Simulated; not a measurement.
Moving the functional in SiC

The structure is cubic, space group F-43m (No. 216). The conventional cell has a = 4.358 Å, b = 4.358 Å, c = 4.358 Å, α = 90.00°, β = 90.00°, γ = 90.00°. Around Si (site symmetry -43m) lie 4 C at 1.89 Å. C (site symmetry -43m) has 4 Si at 1.89 Å as nearest neighbours.

Kept alike: task single point; k mesh 8 × 8 × 8; occupations fermi-dirac, width 0.05 eV; no spin polarisation. Program: an electronic-structure code, PAW datasets made for the crystal. Cutoffs run from 340 to 430 eV. The mesh is that of the run's cell of 2 atoms. No spin-orbit coupling.

| run | band gap (eV) | pressure (GPa) |
| --- | --- | --- |
| A | 1.358 | 3.28 |
| B | 2.946 | -1.60 |
| C | 2.227 | -1.45 |

Pressure is positive in compression, with a Pulay correction for the finite cutoff. A gap read on the mesh alone can miss an edge between its points.

**Question.** The runs differ in the functional (and the cutoff that goes with it) alone: HSE06; PBE; PBE0. Which run is which?

**Answer.** Run A is PBE; run B is PBE0; run C is HSE06. The band gap runs from 1.358 (PBE) to 2.946 eV (PBE0). From PBE: HSE06 +0.869; PBE0 +1.588. Measured: 2.4 eV (pmc:7200658, doi:10.1038/s41598-020-64415-4); nearest HSE06, 0.173 eV off. The runs are for a static lattice. The pressure runs from -1.60 (PBE0) to 3.28 GPa (PBE). From PBE: HSE06 -4.73; PBE0 -4.88. A positive pressure means that the functional's own cell is larger than the one given, a negative one that it is smaller.

The two hybrids nearly agree on the pressure but differ clearly in the gap, which separates two effects of exact exchange. Its short-range part, which both contain, acts on the Si–C bond charge and probably accounts for most of the shift from PBE's preference for a larger cell to a slightly smaller one. The long-range part, kept in PBE0 and screened away in HSE06, hardly alters the bonding but pushes the carbon-rich valence states and the more silicon-weighted conduction states further apart. In a semiconductor that screens as well as SiC, unscreened exchange overshoots, while PBE's Kohn–Sham gap lacks the derivative discontinuity and falls well short.

Since the cell is the same throughout, the gap differences are electronic and not a by-product of volume. Zero-point motion normally narrows the gap of SiC, so a static calculation should lie somewhat above experiment; HSE06's shortfall is therefore probably larger than it looks, and PBE0's excess smaller.

Wall times with 2 atoms in the input: PBE single point, 7.7 s; HSE06 single point, 6.3 min; PBE0 single point, 6.4 min. They ran on one thread of Intel Xeon Platinum 8259CL (Skylake/Cascade Lake). Launch command: `dft run input.yaml --threads 1 --pin off --max-ram 3072MiB --backend cpu --events-out ev --progress --plain --runs-dir out`. The times give a sense of scale, and aren't a controlled comparison. The hosts were shared, and the program was a development build.
